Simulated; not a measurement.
**TaSiAs: pressure against volume**

TaSiAs, P4/nmm, a = 3.514 Å, c = 7.923 Å. The structure is a COD entry; whether it is the stable form wasn't checked. The program: PBE, PAW, 420 eV, Γ-centred 10×10×6 mesh on 6 atoms, Gaussian smearing 0.10 eV; no spin polarisation. Shape and atoms are relaxed at each volume; pressure is positive in compression.

| V (Å³/atom) | P (GPa) |
| --- | --- |
| 14.350 | ? |
| 14.839 | 18.49 |
| 15.328 | 11.29 |
| 15.817 | 5.18 |
| 16.307 | 0.00 |
| 16.796 | -4.39 |
| 17.285 | -8.09 |
| 17.937 | -12.04 |

Task: Take V0 = 16.307 Å³/atom, fit the third-order Birch–Murnaghan form to the other rows, and predict the missing pressure.

Result: With the Eulerian strain f = ½[(V0/V)^(2/3) − 1] and y = P/[3f(1 + 2f)^(5/2)], the form is the line y = B0 + 1.5 B0 (B0′ − 4) f. Rows (f, y): 0.03246, 162.2; 0.02107, 161.1; 0.01027, 159.8; -0.00975, 157.7; -0.01904, 156.1; -0.03077, 152.9. Means f = 0.0007067, y = 158.30; Σ(Δf)² = 0.003004, ΣΔfΔy = 0.4149; the slope is their ratio. y = 158.2 + 138.1 f GPa, so B0 = 158.2 GPa and B0′ = 4 + 2 × (138.1)/(3 × 158.2) = 4.58. At V = 14.350, f = 0.04448, y = 164.34 and P = 27.14 GPa. The run gave 26.98 GPa, so the fit is 0.16 GPa too high, a small miss on the scale of the series.

Spin–orbit coupling is left out, which can shift energies with elements as heavy as these.

Wall times with 6 atoms in the input, where recorded: PBE fixed-volume relaxation (7 runs), 50 to 82 s each on one thread (processor not recorded); PBE cell relaxation, 84 s on one thread of Intel Xeon 6975P-C (Granite Rapids). Each time covers all that its run computed. Some hosts were shared, and the program was a development build.
